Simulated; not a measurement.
Runs of the program on V. The structure is cubic, space group Im-3m (No. 229). Conventional cell: a = 3.029 Å, b = 3.029 Å, c = 3.029 Å, α = 90.00°, β = 90.00°, γ = 90.00°. Around V (site symmetry m-3m) lie 8 V at 2.62 Å.

```tsv
task	level	U	cell	k mesh	cutoff (eV)	smearing	basis error allowed	gap on the mesh (eV)	pressure (GPa)	moment (μB)
density of states	PBEsol+U	V d U = 6 eV	as given	12 × 12 × 12	257	fermi-dirac 0.05 eV	0.001 eV/atom	none	55.9	2.71
relaxation of cell and atoms	PBE	-	relaxed	9 × 9 × 9	-	fermi-dirac 0.05 eV	0.001 eV/atom	-	0.0	0.00
single point	PBE	-	as given	12 × 12 × 12	258	gaussian 0.014 eV	0.001 eV/atom	none	-5.3	0.12
band structure	BLYP	-	as given	12 × 12 × 12	257	fermi-dirac 0.05 eV	0.001 eV/atom	-	(a)	0.00
single point	PBE	-	as given	12 × 12 × 12	258	gaussian 0.017 eV	0.001 eV/atom	none	-5.3	0.12
density of states	PBEsol	-	as given	12 × 12 × 12	257	fermi-dirac 0.05 eV	0.001 eV/atom	none	-12.1	0.00
density of states	PBEsol+U	V d U = 4 eV	as given	12 × 12 × 12	257	fermi-dirac 0.05 eV	0.001 eV/atom	none	21.4	1.86
```

Alike in all rows: potentials or basis all-electron LAPW, scalar-relativistic; spin collinear, ferromagnetic start.

Problem. Estimate the missing entries.

Solution. (a) -0.7.

Caveats: the magnetic state may not be the lowest (some runs); U is the effective U less J, on atomic orbitals that reach past the spheres (some runs); the U is typed as a test and isn't derived for this compound (some runs); the pressure on the cell as given is tens of GPa (some runs); the k mesh is thin for a metal, which can move the energy by tens of meV per atom (some runs).

A k mesh can miss the band edges.

A gap of «none» marks a metal or a gap under the smearing width.

Not every run made on this cell is shown here.

Run times: 7 timed runs behind this took 5.1 to 88 s of wall time each (median 9.9 s), on 2 threads of Arm Neoverse V2 or Intel Xeon Platinum 8175M (Skylake/Cascade Lake). Of these: PBE single point (2 runs), 5.1 to 6.6 s each; BLYP band structure, 6 s; PBE cell relaxation, 12 s. Launch command: `dft run input.yaml --threads 2 --pin off --max-ram 6144MiB --backend cpu --events-out ev --progress --plain --runs-dir out`. Each time covers all that its run computed. The hosts were shared, so the times are rough. The program was a development build.
